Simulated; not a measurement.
## TmCu: equation of state with PBE

TmCu:

```
Tm Cu
1.0
     3.38449    0.00000    0.00000
     0.00000    3.38449    0.00000
     0.00000    0.00000    3.38449
Tm Cu
1 1
Direct
  0.50000 0.50000 0.50000
  0.00000 0.00000 0.00000
```

The cell comes from a database or a generator and needn't be the stable form of this composition.

* Program: an electronic-structure code
* Task: equation of state
* Functional: PBE
* Potentials or basis: built-in PAW
* Cutoff: 420 eV
* Density cutoff: 1680 eV
* k mesh: 8 × 8 × 8
* Occupations: fermi-dirac, width 0.05 eV
* Spin: collinear spin, ferromagnetic start
* Starting moments: [2.0, 0.6] μB

| Item | Value |
| --- | --- |
| Equilibrium volume | 21.07 Å³/atom (rough: see the caveat) |
| Bulk modulus | 54 GPa (rough) |

Energy against volume, from the lowest point:
| volume (Å³/atom) | energy (meV/atom) |
| --- | --- |
| 18.221 | 81.36 |
| 18.609 | 57.98 |
| 18.997 | 39.04 |
| 19.384 | 24.12 |
| 19.772 | 12.86 |
| 20.160 | 4.92 |
| 20.547 | 0.00 |

All runs of the series together: 4.1 min on 2 threads of Intel(R) Xeon(R) Processor @ 2.70GHz, with other jobs on the host.

Caveat: the minimum lies near or beyond the end of the volumes run; without U or exact exchange the f levels are misplaced, which can close gaps and shift moments and volumes. The state reached can hang on the start; a lower one may exist.
